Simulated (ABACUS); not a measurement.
# BN (F-43m) in ABACUS: further runs, part 2 of 2

ABACUS 3.10.1.

### Step 5. Single point, MS2

Input file run_abacus.py:

```python
"""ABACUS run from a structure file: ASE reads it, the script writes STRU, KPT and INPUT."""
import re
import subprocess
import spglib
from ase import Atoms
from ase.io import read
from ase.units import Bohr

atoms = read("BN.cif")
cell, frac, numbers = spglib.standardize_cell((atoms.cell[:], atoms.get_scaled_positions(), atoms.numbers), to_primitive=True, symprec=1e-4)
atoms = Atoms(numbers=numbers, cell=cell, scaled_positions=frac, pbc=True)  # the primitive cell
atoms = atoms[(-atoms.numbers).argsort(kind="stable")]  # ABACUS lists atoms element by element
pseudo = {'N': 'N_ONCV_PBE-1.2.upf', 'B': 'B_ONCV_PBE-1.2.upf'}
orbital = {}
magmoms = None
kmesh = [8, 8, 8]
params = {
    'suffix': 'BN',
    'calculation': 'scf',
    'basis_type': 'pw',
    'pseudo_dir': './',
    'symmetry': 1,
    'dft_functional': 'MGGA_X_MS2+GGA_C_REGTPSS',
    'ecutwfc': 97,
    'pseudo_rcut': 10,
    'nspin': 1,
    'nbands': 14,
    'ks_solver': 'dav',
    'smearing_method': 'fd',
    'smearing_sigma': 0.00367493,
    'scf_thr': 1e-08,
    'scf_nmax': 100,
    'mixing_type': 'broyden',
    'mixing_beta': 0.7,
    'cal_force': 1,
    'cal_stress': 1,
    'mixing_tau': 1,
    'out_chg': 1,
    'out_pot': 2,
    'out_elf': 1,
}

symbols = atoms.get_chemical_symbols()
elements = list(dict.fromkeys(symbols))
lines = ["ATOMIC_SPECIES"] + [f"{e} {atoms.get_masses()[symbols.index(e)]:.4f} {pseudo[e]}" for e in elements]
if orbital:
    lines += ["", "NUMERICAL_ORBITAL"] + [orbital[e] for e in elements]
lines += ["", "LATTICE_CONSTANT", f"{1 / Bohr:.10f}", "", "LATTICE_VECTORS"]
lines += [" ".join(f"{x:.10f}" for x in v) for v in atoms.cell]
lines += ["", "ATOMIC_POSITIONS", "Direct"]
for e in elements:
    lines += ["", e, "0.0", str(symbols.count(e))]
    for i, p in enumerate(atoms.get_scaled_positions(wrap=False)):
        if symbols[i] == e:
            mag = "" if magmoms is None else " mag " + " ".join(str(x) for x in (magmoms[i] if isinstance(magmoms[i], list) else [magmoms[i]]))
            lines.append(" ".join(f"{x:.10f}" for x in p) + " 1 1 1" + mag)
open("STRU", "w").write("\n".join(lines) + "\n")
open("KPT", "w").write("K_POINTS\n0\nGamma\n%d %d %d 0 0 0\n" % tuple(kmesh))
open("INPUT", "w").write("INPUT_PARAMETERS\n" + "".join(f"{k:<20s}{v}\n" for k, v in params.items()))

done = subprocess.run(['mpirun', '-np', '4', 'abacus'])
if done.returncode:
    raise SystemExit(done.returncode)
log = open("OUT.BN/running_scf.log").read()
print("final energy (eV):", re.findall(r"FINAL_ETOT_IS (\S+)", log))
```

Input file BN.cif:

```cif
data_BN
_cell_length_a 3.62600200
_cell_length_b 3.62600200
_cell_length_c 3.62600200
_cell_angle_alpha 90.00000000
_cell_angle_beta 90.00000000
_cell_angle_gamma 90.00000000
_space_group_name_H-M_alt 'F-43m'
_space_group_name_Hall 'F -4 2 3'
_space_group_IT_number 216
loop_
_space_group_symop_operation_xyz
'x,y,z'
'y,-x,-z'
'-x,-y,z'
'-y,x,-z'
'x,-y,-z'
'y,x,z'
'-x,y,-z'
'-y,-x,z'
'z,x,y'
'-z,y,-x'
'z,-x,-y'
'-z,-y,x'
'-z,x,-y'
'z,y,x'
'-z,-x,y'
'z,-y,-x'
'y,z,x'
'-x,-z,y'
'-y,z,-x'
'x,-z,-y'
'-y,-z,x'
'x,z,y'
'y,-z,-x'
'-x,z,-y'
'x,y+1/2,z+1/2'
'y,-x+1/2,-z+1/2'
'-x,-y+1/2,z+1/2'
'-y,x+1/2,-z+1/2'
'x,-y+1/2,-z+1/2'
'y,x+1/2,z+1/2'
'-x,y+1/2,-z+1/2'
'-y,-x+1/2,z+1/2'
'z,x+1/2,y+1/2'
'-z,y+1/2,-x+1/2'
'z,-x+1/2,-y+1/2'
'-z,-y+1/2,x+1/2'
'-z,x+1/2,-y+1/2'
'z,y+1/2,x+1/2'
'-z,-x+1/2,y+1/2'
'z,-y+1/2,-x+1/2'
'y,z+1/2,x+1/2'
'-x,-z+1/2,y+1/2'
'-y,z+1/2,-x+1/2'
'x,-z+1/2,-y+1/2'
'-y,-z+1/2,x+1/2'
'x,z+1/2,y+1/2'
'y,-z+1/2,-x+1/2'
'-x,z+1/2,-y+1/2'
'x+1/2,y,z+1/2'
'y+1/2,-x,-z+1/2'
'-x+1/2,-y,z+1/2'
'-y+1/2,x,-z+1/2'
'x+1/2,-y,-z+1/2'
'y+1/2,x,z+1/2'
'-x+1/2,y,-z+1/2'
'-y+1/2,-x,z+1/2'
'z+1/2,x,y+1/2'
'-z+1/2,y,-x+1/2'
'z+1/2,-x,-y+1/2'
'-z+1/2,-y,x+1/2'
'-z+1/2,x,-y+1/2'
'z+1/2,y,x+1/2'
'-z+1/2,-x,y+1/2'
'z+1/2,-y,-x+1/2'
'y+1/2,z,x+1/2'
'-x+1/2,-z,y+1/2'
'-y+1/2,z,-x+1/2'
'x+1/2,-z,-y+1/2'
'-y+1/2,-z,x+1/2'
'x+1/2,z,y+1/2'
'y+1/2,-z,-x+1/2'
'-x+1/2,z,-y+1/2'
'x+1/2,y+1/2,z'
'y+1/2,-x+1/2,-z'
'-x+1/2,-y+1/2,z'
'-y+1/2,x+1/2,-z'
'x+1/2,-y+1/2,-z'
'y+1/2,x+1/2,z'
'-x+1/2,y+1/2,-z'
'-y+1/2,-x+1/2,z'
'z+1/2,x+1/2,y'
'-z+1/2,y+1/2,-x'
'z+1/2,-x+1/2,-y'
'-z+1/2,-y+1/2,x'
'-z+1/2,x+1/2,-y'
'z+1/2,y+1/2,x'
'-z+1/2,-x+1/2,y'
'z+1/2,-y+1/2,-x'
'y+1/2,z+1/2,x'
'-x+1/2,-z+1/2,y'
'-y+1/2,z+1/2,-x'
'x+1/2,-z+1/2,-y'
'-y+1/2,-z+1/2,x'
'x+1/2,z+1/2,y'
'y+1/2,-z+1/2,-x'
'-x+1/2,z+1/2,-y'
loop_
_atom_site_label
_atom_site_type_symbol
_atom_site_symmetry_multiplicity
_atom_site_Wyckoff_symbol
_atom_site_fract_x
_atom_site_fract_y
_atom_site_fract_z
_atom_site_occupancy
N1 N 4 d 0.2500000000 0.2500000000 0.7500000000 1
B1 B 4 a 0.0000000000 0.0000000000 0.0000000000 1
```

On the command line:

```console
OMP_NUM_THREADS=1 python run_abacus.py > log
```

The run converged. Its results:

* Free energy: -340.8972 eV
* Pressure: 148.3 GPa
* Band gap on the k mesh: 5.42 eV, indirect (least direct gap 10.17 eV)

Levels at points of the mesh, in eV from the valence-band top:
```csv
k point,band 2,band 3,band 4,band 5,band 6,band 7
"(0.00, 0.00, 0.00)",0.00,0.00,0.00,10.17,10.17,10.17
"(0.50, 0.50, 0.50)",-11.17,-2.08,-2.08,11.39,12.21,12.21
"(0.50, 0.50, 0.00)",-9.48,-5.17,-5.17,5.42,10.20,20.48
```

Caveat: the pressure on the cell as given is tens of GPa; the potentials were made for another functional, which shifts forces and pressure. A k mesh can miss the band edges.

### Step 6. Summary

| task | level | potentials or basis | cell | k mesh | cutoff (eV) | max steps of the relaxation | force threshold | optimiser | stress threshold | gap on the mesh (eV) | pressure (GPa) |
| --- | --- | --- | --- | --- | --- | --- | --- | --- | --- | --- | --- |
| single point | B86bPBE | GBRV ultrasoft 1.5 PBE, plane waves | as given | 10 × 10 × 10 | 544 | - | - | - | - | 4.53 | 0.6 |
| relaxation of cell and atoms | B86bPBE | GBRV ultrasoft 1.5 PBE, plane waves | relaxed | 10 × 10 × 10 | 544 | 60 | 0.005 eV/Å | cg | 0.2 kbar | 4.52 | 0.0 |
| single point | TPSS | SG15 ONCV 1.2 PBE, plane waves | as given | 8 × 8 × 8 | 1320 | - | - | - | - | 4.58 | -0.9 |
| single point | MS2 | SG15 ONCV 1.2 PBE, plane waves | as given | 8 × 8 × 8 | 1320 | - | - | - | - | 5.42 | 148.3 |

Alike in all rows: no spin polarisation; smearing fermi-dirac 0.05 eV.

Caveats: the potentials were made for another functional, which shifts forces and pressure; the pressure on the cell as given is tens of GPa (some runs).

Total energies depend on the potentials used, so only differences within one code and one set of settings carry meaning.

### Step 7. Against experiment

Step 2. Against the measured gap of BN, 6.4 eV (indirect; 300 K; a printed reference work, monograph), the calculated 4.53 eV is off by -1.87 eV. The value is that of B86bPBE on a finite k mesh, which can miss the band edges, without temperature or zero-point motion. The cell is a database's relaxed one, not the measured one, which moves gaps too.

Step 4. Against the measured gap of BN, 6.4 eV (indirect; 300 K; a printed reference work, monograph), the calculated 4.58 eV is off by -1.82 eV. The value is that of TPSS on a finite k mesh, which can miss the band edges, without temperature or zero-point motion. The cell is a database's relaxed one, not the measured one, which moves gaps too.
